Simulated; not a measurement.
A run of the program:

input.yaml

```yaml
crystal:
  lattice:
    - [1.3834012978, 0.7987071117, 4.5603668681]
    - [-1.3834012978, 0.7987071117, 4.5603668681]
    - [0.0, -1.5974142234, 4.5603668681]
  atoms:
    - { symbol: Pt, position: [0.5, 0.5, 0.5] }
    - { symbol: Pd, position: [0.0, 0.0, 0.0] }
hamiltonian:
  xc: pbesol
  pseudopotentials: { kind: paw }
  dispersion: d4
kpoints:
  mp_grid: { grid: [11, 11, 11] }
scf:
  occupations: { method: fermi_dirac, width: 0.05 }
output:
  forces: true
  stress: true
  eigenvalues: true
relax:
  f_tol: 0.01
  max_steps: 40
  cell: { stress_tol: 0.05 }
```

Potentials or basis: built-in PAW.

Launch:

```console
$ dft run input.yaml --threads 2 --pin off --max-ram 5632MiB --backend cpu --events-out ev --progress --plain --runs-dir out
```

Hardware: 2 threads of Arm Neoverse V1, on a shared host.

Problem. How long does it take, and how much memory?

Solution. It took 20 s on 2 threads of Arm Neoverse V1 (shared host), peak memory 0.39 GiB. Counts: scf iterations 48, plane waves 555, k points 146, bands 22, ion steps 7.
